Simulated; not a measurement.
CoSi:

```
CELL_PARAMETERS angstrom
0.00000 2.66531 2.66531
2.66531 0.00000 2.66531
2.66531 2.66531 0.00000
ATOMIC_POSITIONS crystal
Co 0.00000 0.00000 0.00000
Co 0.50000 0.50000 0.50000
Si 0.25000 0.25000 0.25000
Si 0.75000 0.75000 0.75000
```

Measurements of this composition are mostly on another form, of space group No. 198.

The cell isn't the ideal one: volume scaled by 0.88.

| Property | Result |
| --- | --- |
| Program | unnamed code |
| Task | relaxation of cell and atoms |
| Functional | RPBE |
| Potentials or basis | all-electron LAPW, scalar-relativistic |
| Basis error allowed | 0.002 eV/atom |
| k mesh | 9 × 9 × 9 |
| Occupations | gaussian, width 0.01 eV |
| Spin | collinear spin, ferrimagnetic start |
| Starting moments | [2.0, -1.0, 0.0, 0.0] μB |
| Hubbard terms | Co d U = 6 eV |

At the start: volume 9.47 Å³/atom.

How do energy, volume and symmetry change on relaxing?

Over 9 steps the energy falls by 229.0 meV/atom and the volume is 11.53 Å³/atom (+21.8 %); space group Pm-3m (No. 221, to 0.05 Å); moment 1.96 μB per cell.

The path:
```
step  energy change (eV)  largest force (eV/Å)  volume (Å³)
   1              0.0000                0.0000        37.87
   2             -0.5902                0.0000        40.69
   3             -0.8335                0.0000        43.65
   4             -0.8545                0.0000        44.99
   5             -0.9036                0.0000        44.99
   6             -0.9160                0.0000        46.05
   7             -0.9160                0.0000        46.14
   8             -0.9160                0.0000        46.14
   9             -0.9160                0.0000        46.14
```

Final structure:
```
CELL_PARAMETERS angstrom
0.00000 2.84667 2.84667
2.84667 0.00000 2.84667
2.84667 2.84667 0.00000
ATOMIC_POSITIONS crystal
Co 0.00000 0.00000 0.00000
Co 0.50000 0.50000 0.50000
Si 0.25000 0.25000 0.25000
Si 0.75000 0.75000 0.75000
```

Caveat: the k mesh is thin for a metal, which can move the energy by tens of meV per atom; the magnetic state may not be the lowest; the electronic state changed during the relaxation; the volume moved by over 15 %; U is the effective U less J, on atomic orbitals that reach past the spheres; the U is typed as a test and isn't derived for this compound; the starting moments weren't kept.

Cost: the RPBE+U cell relaxation behind this (4 atoms in its input) took 5.8 min of wall time on 4 threads of Arm Neoverse N1, with a peak memory of 2.1 GiB. Command: `dft run input.yaml --threads 4 --pin off --max-ram 12288MiB --backend cpu --events-out ev --progress --plain --runs-dir out`. The host was shared, so the time is rough. The program was a development build.
